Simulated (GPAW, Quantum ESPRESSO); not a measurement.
This is a calculation of BiO for Quantum ESPRESSO 7.5 (ASE script). The cell comes from a database or a generator and needn't be the stable form of this composition.

run.py

```python
import numpy as np
from ase.calculators.espresso import Espresso, EspressoProfile
from ase.io import read

atoms = read('POSCAR')

input_data = {
    'control': {'calculation': 'scf', 'prefix': 'pwscf', 'outdir': './tmp', 'tprnfor': True, 'tstress': True, 'disk_io': 'nowf'},
    'system': {'ecutwfc': 55.0, 'ecutrho': 440.0, 'nbnd': 17, 'occupations': 'smearing', 'smearing': 'fd', 'degauss': 0.00367493},
    'electrons': {'conv_thr': 4e-10, 'electron_maxstep': 120, 'mixing_beta': 0.5},
}
pseudopotentials = {'Bi': 'Bi_pbe_v1.uspp.F.UPF', 'O': 'O.pbe-n-kjpaw_psl.0.1.UPF'}
profile = EspressoProfile(command='pw.x', pseudo_dir='pseudo')
dft = Espresso(profile=profile, input_data=input_data, pseudopotentials=pseudopotentials, kpts=(8, 8, 8), koffset=(0, 0, 0))
atoms.calc = dft

print(f'energy {atoms.get_potential_energy():.8f} eV')
print('forces (eV/A)')
print(np.round(atoms.get_forces(), 6))
print('stress (eV/A^3, Voigt)')
print(np.round(atoms.get_stress(), 8))
print(f'Fermi level {dft.get_fermi_level():.4f} eV')
```

File POSCAR:

```
BiO
1.0
    1.9998985427      1.1546419620      3.1223286876
   -1.9998985427      1.1546419620      3.1223286876
    0.0000000000     -2.3092839240      3.1223286876
Bi O
1 1
Direct
    0.0072720000      0.0072720000      0.0072720000
    0.2677280000      0.2677280000      0.2677280000
```

Potentials or basis: SSSP 1.3 efficiency PBE.

Launch:

```sh
$ OMP_NUM_THREADS=1 python run.py
```

Translate it to GPAW 26.7.0. Potentials or basis there: GPAW PAW data sets (gpaw-data 1.2.1), cutoff 800 eV.

As run (cutoffs and basis follow the program's own potentials, and thresholds, step limits or extra output files can differ):

Contents of run.py:

```python
from ase.io import read
from gpaw import PW
from gpaw.dft import DFT

atoms = read('BiO.xyz')

dft = DFT(atoms,
          mode=PW(800),
          xc='PBE',
          kpts={'size': (8, 8, 8), 'gamma': True},
          occupations={'name': 'fermi-dirac', 'width': 0.05},
          nbands=20,
          convergence={'density': 1e-05, 'energy': 1e-05},
          maxiter=150,
          txt='gpaw.txt')
print(f'Energy: {dft.calculate_energy():.6f} eV')
print('Forces (eV/A):')
print(dft.calculate_forces().round(4))
print('Stress (eV/A^3):', dft.calculate_stress().round(6))
dft.write_gpw_file('gs.gpw')
```

Contents of BiO.xyz:

```xyz
2
Lattice="1.9998985427 1.1546419620 3.1223286876 -1.9998985427 1.1546419620 3.1223286876 0.0000000000 -2.3092839240 3.1223286876" Properties=species:S:1:pos:R:3 pbc="T T T"
Bi     0.0000000000      0.0000000000      0.0681167226
O      0.0000000000      0.0000000000      2.5078044446
```

Potentials or basis: GPAW PAW data sets (gpaw-data 1.2.1), pw.

The run is started by

```console
$ OMP_NUM_THREADS=1 python run.py
```

Both were run:

|  | Quantum ESPRESSO | GPAW |
| --- | --- | --- |
| Pressure | 0.2 GPa | 0.2 GPa |

Pressure is positive in compression.

Wall time with 2 atoms in the input: PBE single point in Quantum ESPRESSO, 44 s on one thread of Arm Neoverse V2. The hosts were shared with other jobs, which can slow a run.
